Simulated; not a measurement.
## Compressing Na3AuS2: a fit and a missing row

Na3AuS2, R-3c, a = 7.719 Å, c = 16.753 Å. The structure is a COD entry; whether it is the stable form wasn't checked. The program: PBE, PAW, 420 eV, Γ-centred 6×6×6 mesh on 12 atoms, Gaussian smearing 0.02 eV; no spin polarisation. Shape and atoms are relaxed at each volume; pressure is positive in compression.

```
V (Å³/atom) P (GPa)
     21.131     4.54
     21.852     3.11
     22.572     1.90
     23.292        ?
     24.013     0.00
     24.733    -0.74
     25.454    -1.37
     26.414    -2.06
```

Task: Take V0 = 24.013 Å³/atom, fit the third-order Birch–Murnaghan form to the other rows, and predict the missing pressure.

Result: With the Eulerian strain f = ½[(V0/V)^(2/3) − 1] and y = P/[3f(1 + 2f)^(5/2)], the form is the line y = B0 + 1.5 B0 (B0′ − 4) f. Rows (f, y): 0.04449, 27.49; 0.03244, 27.31; 0.02106, 27.13; -0.00975, 26.58; -0.01905, 26.42; -0.03078, 26.15. Means f = 0.006402, y = 26.847; Σ(Δf)² = 0.004635, ΣΔfΔy = 0.08179; the slope is their ratio. y = 26.73 + 17.65 f GPa, so B0 = 26.7 GPa and B0′ = 4 + 2 × (17.65)/(3 × 26.73) = 4.44. At V = 23.292, f = 0.01027, y = 26.911 and P = 0.87 GPa. The run gave 0.87 GPa, the same to the digits shown.

Spin–orbit coupling is left out, which can shift energies with elements as heavy as these.

Cost: 8 runs of about 17 core-minutes in all, on Arm Neoverse V2 (shared hosts).